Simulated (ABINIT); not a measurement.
Runs of ABINIT 10.8.3 (patched build) on SiO2. Symmetry: P4_2/mnm, No. 136, tetragonal system. Conventional cell: a = 4.233 Å, b = 4.233 Å, c = 2.693 Å, α = 90.00°, β = 90.00°, γ = 90.00°. Around Si (site symmetry mmm) lie 6 O at 1.78 to 1.84 Å. Around O (site symmetry m2m) lie 3 Si at 1.78 to 1.84 Å. The cell comes from a database or a generator and needn't be the stable form of this composition.

| task | level | potentials or basis | k mesh | cutoff (eV) | smearing | bands in the sums | broadening (eV) | scissor shift (eV) | tensor components | stop of the response cycle (tolvrs) | mesh quality | gap on the mesh (eV) | pressure (GPa) | largest force (eV/Å) |
| --- | --- | --- | --- | --- | --- | --- | --- | --- | --- | --- | --- | --- | --- | --- |
| optical spectrum | LDA | PseudoDojo NC SR LDA v0.4 stringent | 8 × 8 × 12, shifted | 1143 | fixed | 22 | 0.05 | 0 | [11, 33] | - | not flagged | - | -15.7 | 0.18 |
| dielectric tensor | PBE | SG15 NC PBE v1.2 | 4 × 4 × 6, shifted | 1088 | fixed | - | - | - | - | 1e-09 | coarse | - | 0.6 | 0.07 |
| single point | PBE | SG15 NC PBE v1.2 | 4 × 4 × 8 | 1088 | fermi-dirac 0.05 eV | - | - | - | - | - | not flagged | 5.12 | 0.6 | 0.07 |
| single point | LDA | PseudoDojo NC SR LDA v0.4 stringent | 4 × 4 × 8 | 1143 | fermi-dirac 0.05 eV | - | - | - | - | - | not flagged | (a) | -15.7 | 0.18 |

Alike in all rows: no spin polarisation; cell as given.

Problem. Estimate the missing entries.

Solution. (a) 5.05.

Caveats: some runs use coarse meshes; so large a pressure means that the cell lies far from this level's equilibrium, or that cutoff or potentials fall short (some runs); spectra need much finer meshes, so this one isn't converged (some runs).

A k mesh can miss the band edges.

Not every run made on this cell is shown here.

Run times: 4 timed runs behind this (inputs of 6 atoms) took 15 s to 7.5 min of wall time each, on 1 to 4 threads or MPI ranks of Arm Neoverse V1 or Arm Neoverse V2. Among them: PBE single point, 15 s on 4 MPI ranks; LDA single point, 78 s on one thread. This isn't a like-for-like benchmark. The hosts were shared with other jobs.
